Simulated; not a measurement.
A calculation with the unnamed code. Plane-wave DFT: natural occupations of the f shells on orthogonalised atomic orbitals at the end of the run, rising, by spin; atoms or cell relaxed as the task says.

```
cell
1.0
    -4.0053    4.0053    0.0000
     4.0053    4.0053    0.0000
     0.0000    0.0000   -7.5423
Gd Ti Si
4 4 4
Direct
  0.2500 0.7500 0.3492
  0.7500 0.2500 0.3492
  0.2500 0.2500 0.6508
  0.7500 0.7500 0.6508
  0.5000 0.5000 0.0000
  0.0000 0.0000 0.0000
  0.0000 0.5000 0.0000
  0.5000 0.0000 0.0000
  0.2500 0.7500 0.7684
  0.7500 0.2500 0.7684
  0.7500 0.7500 0.2316
  0.2500 0.2500 0.2316
```

Starting moments (μB): Gd number 1 7.84, Gd number 2 7.84, Gd number 3 7.84, Gd number 4 7.84, Ti number 1 -0.34, Ti number 2 -0.34, Ti number 3 -0.34, Ti number 4 -0.34; others 0.

| quantity | value |
| --- | --- |
| cell charge | 0 e |
| spin | collinear |
| scf start | atoms |
| lower state search | off |
| functional | PBEsol |
| wave cutoff | 420 eV |
| k mesh | 4, 4, 4 |
| k shift | 0, 0, 0 mesh steps |
| gaussian smearing | 0.05 eV |
| task | single point |

How are the f shells occupied at the end?



| shell atom | shell element | shell spin | shell occupation 1 (e) | shell occupation 2 (e) | shell occupation 3 (e) | shell occupation 4 (e) | shell occupation 5 (e) | shell occupation 6 (e) | shell occupation 7 (e) |
| --- | --- | --- | --- | --- | --- | --- | --- | --- | --- |
| 1 | Gd | up | 1 | 1 | 1 | 1 | 1 | 1 | 1 |
| 1 | Gd | down | 0.01 | 0.01 | 0.01 | 0.02 | 0.02 | 0.02 | 0.02 |
| 2 | Gd | up | 1 | 1 | 1 | 1 | 1 | 1 | 1 |
| 2 | Gd | down | 0.01 | 0.01 | 0.01 | 0.02 | 0.02 | 0.02 | 0.02 |
| 3 | Gd | up | 1 | 1 | 1 | 1 | 1 | 1 | 1 |
| 3 | Gd | down | 0.01 | 0.01 | 0.01 | 0.02 | 0.02 | 0.02 | 0.02 |
| 4 | Gd | up | 1 | 1 | 1 | 1 | 1 | 1 | 1 |
| 4 | Gd | down | 0.01 | 0.01 | 0.01 | 0.02 | 0.02 | 0.02 | 0.02 |

Caveats: Gd without a U keeps its half-filled shell, but its 4f levels lie too near the Fermi level; occupations loosely converged; open f or d shells may hold a state above the lowest.

The PBEsol single point behind this (12 atoms in its input) needed 17 s (wall time) on 8 threads of Arm Neoverse V2, with a peak memory of 1.7 GiB. Command: `dft run input.yaml --threads 8 --pin off --max-ram 14336MiB --backend cpu --events-out ev --progress --plain --runs-dir out`. The host was shared, and the program was a development build.
